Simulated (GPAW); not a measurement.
Set up this calculation in GPAW 26.7.0, as an ASE script.

```yaml
Task: equation of state
Functional: PBEsol
Dispersion: D3(BJ)
Potentials_or_basis: PAW data sets generated in the run's folder for this functional
Cutoff: 800 eV
Basis: pw
k_mesh: 5 × 5 × 5
Occupations: fermi-dirac, width 0.05 eV
Spin: no spin polarisation
Maxiter: 150
Eos_scales: "[0.94, 0.96, 0.98, 1.0, 1.02, 1.04, 1.06]"
```

The structure of CsCdF3 lies in POSCAR:

```
CsCdF3
1.0
    4.4868106800      0.0000000000      0.0000000000
    0.0000000000      4.4868106800      0.0000000000
    0.0000000000      0.0000000000      4.4868106800
Cs Cd F
1 1 3
Direct
    0.0000000000      0.0000000000      0.0000000000
    0.5000000000      0.5000000000      0.5000000000
    0.5000000000      0.5000000000      0.0000000000
    0.5000000000      0.0000000000      0.5000000000
    0.0000000000      0.5000000000      0.5000000000
```

The cell is a database's computed one.

One way to write it, as run:

run.py

```python
from ase.calculators.mixing import SumCalculator
from ase.eos import EquationOfState
from ase.io import Trajectory, read
from ase.units import GPa
from dftd3.ase import DFTD3
from gpaw import GPAW, PW, setup_paths

setup_paths.insert(0, '.')

atoms = read('POSCAR')

traj = Trajectory('eos.traj', 'w')
volumes, energies = [], []
for x in [0.94, 0.96, 0.98, 1.0, 1.02, 1.04, 1.06]:
    a = atoms.copy()
    a.set_cell(atoms.cell * x**(1 / 3), scale_atoms=True)
    calc = GPAW(mode=PW(800),
                xc='PBEsol',
                kpts={'size': (5, 5, 5), 'gamma': True},
                occupations={'name': 'fermi-dirac', 'width': 0.05},
                nbands=36,
                convergence={'density': 1e-05, 'energy': 1e-05},
                maxiter=150,
                txt=f'eos-{x:.2f}.txt')
    a.calc = SumCalculator([calc, DFTD3(method='pbesol', damping='d3bj')])
    energies.append(a.get_potential_energy())
    volumes.append(a.get_volume())
    p = -a.get_stress()[:3].mean() / GPa
    calc.write(f'eos-{x:.2f}.gpw')
    traj.write(a)
    print(f'{x:.2f} {volumes[-1]:10.4f} A^3 {energies[-1]:14.6f} eV {p:9.3f} GPa', flush=True)

v0, e0, B = EquationOfState(volumes, energies, eos='birchmurnaghan').fit()
print(f'V0 = {v0:.4f} A^3, E0 = {e0:.6f} eV, B0 = {B / GPa:.2f} GPa')
```

Potentials or basis: PAW data sets generated in the run's folder for this functional, pw.

Command:

```bash
$ gpaw-setup -f PBEsol Cd Cs F
$ OMP_NUM_THREADS=1 python run.py
```

It gave:

```json
{"Equilibrium volume": "17.36 Å³/atom", "Bulk modulus": "67 GPa", "Pressure derivative of the bulk modulus": "4.8 (rough: it moves with the points fitted)"}
```

It took 3.7 min on 1 thread of Arm Neoverse V1 (shared host), peak memory 0.37 GiB.
